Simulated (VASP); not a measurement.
Runs of VASP 6.6.1 on Ta3Sb. It takes space group Pm-3n (No. 223, cubic). Conventional cell: a = 5.265 Å, b = 5.265 Å, c = 5.265 Å, α = 90.00°, β = 90.00°, γ = 90.00°. Around Ta (site symmetry -4m2) lie 2 Ta at 2.63 Å and 4 Sb at 2.94 Å. Sb (site symmetry m-3) is surrounded by 12 Ta at 2.94 Å. 

```csv
task,level,potentials or basis,cell,cutoff (eV),smearing,optimiser,other keys,gap on the mesh (eV),pressure (GPa)
single point,PBEsol,"VASP PAW PBE potentials, release 64 (Ta, Sb)",as given,500,gaussian 0.1 eV,-,-,none,-4.1
relaxation of cell and atoms,RPBE,"VASP PAW PBE potentials, release 64 (Ta_pv, Sb)",relaxed,600,fermi-dirac 0.05 eV,vasp,-,none,-0.2
single point,r2SCAN+rVV10,"VASP PAW PBE potentials, release 64 (Ta_pv, Sb)",as given,520,gaussian 0.05 eV,-,-,none,(a)
atomic charges,SCAN+rVV10,"VASP PAW PBE potentials, release 64 (Ta_pv, Sb)",as given,520,fermi-dirac 0.1 eV,-,-,none,(b)
atomic charges,PW91+D3(BJ),"VASP PAW PBE potentials, release 64 (Ta_pv, Sb)",as given,520,methfessel-paxton 0.1 eV,-,-,none,0.9
electron localisation function,PBEsol,"VASP PAW PBE potentials, release 64 (Ta_pv, Sb)",as given,520,tetrahedron,-,ALGO = VeryFast,none,-2.3
```

Alike in all rows: no spin polarisation; k mesh 5 × 5 × 5.

Question: Estimate the missing entries.

Answer: (a) 0.3; (b) -3.4.

Caveats: the PAW data sets were made with another functional, which shifts forces and pressure a little; pairwise dispersion overbinds metals, which lowers pressure and volume (some runs); tetrahedron occupations give inexact forces and stress in metals (some runs).

A k mesh can miss the band edges, and the runs leave out spin-orbit coupling on Sb, Ta.

A gap of «none» marks a metal or a gap under the smearing width.

The runs don't all hold the same shells in valence.

Cost: 6 timed runs behind this (inputs of 8 atoms) took 44 s to 8.5 min of wall time each (median 1.9 min), on one MPI rank of Intel Xeon Platinum 8488C (Sapphire Rapids). For example: PBEsol single point, 44 s; RPBE cell relaxation, 2.5 min. The times give a sense of scale, and aren't a controlled comparison. The hosts were shared with other jobs.
